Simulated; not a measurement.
All numbers below come from DFT PBE, scalar-relativistic, plane waves, PAW. Settings: cutoff 420 eV, Γ-centred meshes spaced at most about 0.3 Å⁻¹, and about 0.25 Å⁻¹ or finer for metals (2π included), Gaussian smearing. No spin polarisation in the final relaxations.

Temperature and zero-point effects are left out. Lower structures may exist.

Problem. Order these relaxed structures of InP by energy, lowest first, with the energy over the lowest of them.
A. Space group Pmma (No. 51), orthorhombic, a = 3.239 Å, b = 5.508 Å, c = 5.473 Å. Around In lie 2 P at 2.83 Å and 6 In at 3.11–3.25 Å; P is surrounded by 2 P at 2.20 Å and 2 In at 2.83 Å.
B. Space group F-43m (No. 216), cubic, a = 5.960 Å. In has 4 P at 2.58 Å; P is surrounded by 4 In at 2.58 Å.
C. Space group P-6m2 (No. 187), hexagonal, a = 3.850 Å, c = 3.440 Å. In has 6 P at 2.81 Å; around P lie 6 In at 2.81 Å.
D. Space group Fm-3m (No. 225), cubic, a = 5.540 Å. In has 6 P at 2.77 Å; around P lie 6 In at 2.77 Å.

Solution. B (0 meV/atom), A (204 meV/atom), D (247 meV/atom), C (407 meV/atom). Forms: B zinc blende type, F-43m; A Pmma; D rock salt type, Fm-3m; C tungsten carbide type, P-6m2. Counting P atoms around In (those within 1.25 times the shortest such distance or 1.15 times the sum of covalent radii): B has In 4; A has In 2; D has In 6; C has In 6. A holds P–P chains (shortest 2.20 Å) (bonds between like non-metal atoms; other contacts aren't counted).

The F-43m cell at 26.5 Å³/atom was relaxed from a cell as deposited in COD. The Fm-3m cell at 21.3 Å³/atom was relaxed from a cell as deposited in COD. With atoms moved at random, Fm-3m came back. Other cells relaxed within their symmetry can be saddle points. Some types were kept out of the candidates beforehand, so the set may lack a known form.

Timing: 4 of the runs behind this (PBE cell relaxation; inputs of 2 to 4 atoms) took 6.3 s to 2.4 min of wall time each, on one thread of AMD EPYC 7R43 (Zen 3). Launch command: `dft run input.yaml --threads 1 --pin off --max-ram 2560MiB --backend cpu --events-out ev --progress --plain --runs-dir out`. The hosts were shared, and the program was a development build.
